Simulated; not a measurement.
# SiO2: opening a crack plane

SiO2, P3_221, a = 4.915 Å, c = 5.422 Å. The program: PBE+D3(BJ), PAW, 420 eV, Γ-centred 5×5×2 mesh on 18 atoms, Gaussian smearing 0.05 eV; no spin polarisation. One cut on (001) per cell of 18 atoms is opened rigidly by x, between planes of Si and O that stand 0.61 Å apart; y is the energy per area (20.923 Å², 1 eV/Å² = 16.02 J/m²).

```
x (Å) y (J/m²)
 0.00     0.000
 0.25     0.570
 0.50     1.897
 0.75     3.495
 1.00         ?
 1.50     6.960
 2.00     7.552
 3.00     7.835
 4.50     7.955
 6.00     8.000
```

Fit the universal binding curve y = W[1 − (1 + x/l) e^(−x/l)] to the other rows, give the peak stress, and predict the missing value.

Least squares gives W = 8.08 J/m² and l = 0.491 Å. The stress dy/dx peaks at x = l with W/(e l) = 60.5 GPa, for rigid faces. At x = 1.00: x/l = 2.037, y = 4.879 J/m². The run gave 4.986 J/m², so the fit is 0.107 J/m² too low, within the rms miss on the fitted rows (0.219 J/m²).

Cost: 12 runs of about 9.3 core-minutes in all, on Intel Xeon Processor @ 2.70GHz (shared hosts).